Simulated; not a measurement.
**CdS with Ag replacing Cd, one structure, two calculations**

Cell: a supercell of CdS (zinc blende type, F-43m) built from a COD entry, with the ions relaxed around the defect (PBE).

```
Ag Cd S
1.0
     0.00000    8.74950    8.74950
     8.74950    0.00000    8.74950
     8.74950    8.74950    0.00000
Ag Cd S
1 26 27
Direct
  0.00000 0.00000 0.00000
  0.00167 0.00167 0.32884
  0.00167 0.00167 0.66783
  0.00167 0.32884 0.00167
  0.00117 0.33294 0.33294
  0.00167 0.32884 0.66783
  0.00167 0.66783 0.00167
  0.00167 0.66783 0.32884
  0.00071 0.66643 0.66643
  0.32884 0.00167 0.00167
  0.33294 0.00117 0.33294
  0.32884 0.00167 0.66783
  0.33294 0.33294 0.00117
  0.33294 0.33294 0.33294
  0.33256 0.33256 0.66744
  0.32884 0.66783 0.00167
  0.33256 0.66744 0.33256
  0.33256 0.66744 0.66744
  0.66783 0.00167 0.00167
  0.66783 0.00167 0.32884
  0.66643 0.00071 0.66643
  0.66783 0.32884 0.00167
  0.66744 0.33256 0.33256
  0.66744 0.33256 0.66744
  0.66643 0.66643 0.00071
  0.66744 0.66744 0.33256
  0.66643 0.66643 0.66643
  0.08290 0.08290 0.08290
  0.08301 0.08301 0.41699
  0.08290 0.08290 0.75129
  0.08301 0.41699 0.08301
  0.08301 0.41699 0.41699
  0.08262 0.41643 0.75048
  0.08290 0.75129 0.08290
  0.08262 0.75048 0.41643
  0.08262 0.75048 0.75048
  0.41699 0.08301 0.08301
  0.41699 0.08301 0.41699
  0.41643 0.08262 0.75048
  0.41699 0.41699 0.08301
  0.41663 0.41663 0.41663
  0.41663 0.41663 0.75010
  0.41643 0.75048 0.08262
  0.41663 0.75010 0.41663
  0.41643 0.75048 0.75048
  0.75129 0.08290 0.08290
  0.75048 0.08262 0.41643
  0.75048 0.08262 0.75048
  0.75048 0.41643 0.08262
  0.75010 0.41663 0.41663
  0.75048 0.41643 0.75048
  0.75048 0.75048 0.08262
  0.75048 0.75048 0.41643
  0.75000 0.75000 0.75000
```

Atom numbers follow the list; atoms alike are taken as one site, whose name carries the number of the first.

First run. All values are calculated (DFT, PBE, plane waves and PAW, scalar-relativistic, 420 eV cutoff, Γ-centred 2×2×2 k-points, Fermi–Dirac smearing 0.01 eV, cell charge -1), not measured.

| site | atom | V_zz (10²¹ V/m²) | η |
| --- | --- | --- | --- |
| Ag | 1 | 0.00 | – |
| Cd2 | 2 | -3.06 | 0.25 |
| Cd5 | 5 | 0.71 | 0.00 |
| Cd9 | 9 | 0.48 | 0.00 |
| Cd15 | 15 | 0.57 | 0.96 |
| S28 | 28 | -3.28 | 0.00 |
| S29 | 29 | -0.47 | 0.92 |
| S33 | 33 | -0.38 | 0.82 |
| S41 | 41 | -0.12 | 0.00 |

Second run. The same atoms and settings, except that the functional is r2SCAN and the cutoff is 500 eV.

Question: Given the first result, estimate the second.

Answer: 

```tsv
site	atom	V_zz	η	change of V_zz
Ag	1	0.00	–	0.00
Cd2	2	-3.35	0.23	-0.29
Cd5	5	0.76	0.00	+0.05
Cd9	9	0.52	0.00	+0.04
Cd15	15	0.62	0.96	+0.05
S28	28	-3.18	0.00	+0.10
S29	29	-0.48	0.85	-0.01
S33	33	-0.35	0.88	+0.03
S41	41	-0.10	0.00	+0.02
```

The largest change of V_zz is on Cd2, from -3.06 to -3.35. In per cent, |V_zz| changes by +7 to +9 on Cd, -3 on S (all sites that start above 0.5). Other sites without a gradient aren't listed.

The defect repeats with the cell of 54 atoms, so it feels its images: sites between two images don't show the values beside a lone defect, and zeros or small values of η there can come from the images' arrangement. The relaxation keeps the site symmetry -43m of the start, so the impurity can't leave its site; a start off the site could end lower. A uniform background compensates the cell's charge. Without spin–orbit coupling (the program notes it for Ag and Cd) the gradients can shift by some per cent, and by up to a factor of two, as the program warns.
For the first run: With a gap of 0.8 eV on this mesh, small gradients can still move by 0.1 × 10²¹ V/m² or more as the k-mesh gets denser.

Of two timed runs behind this (inputs of 54 atoms), the shorter needed 96 s of wall time and the longer 1.7 min, on 4 threads of Arm Neoverse V2. Launch command: `dft run input.yaml --threads 4 --pin off --max-ram 8192MiB --backend cpu --events-out ev --progress --plain --runs-dir out`. The hosts were shared, so the times are rough. The program was a development build.
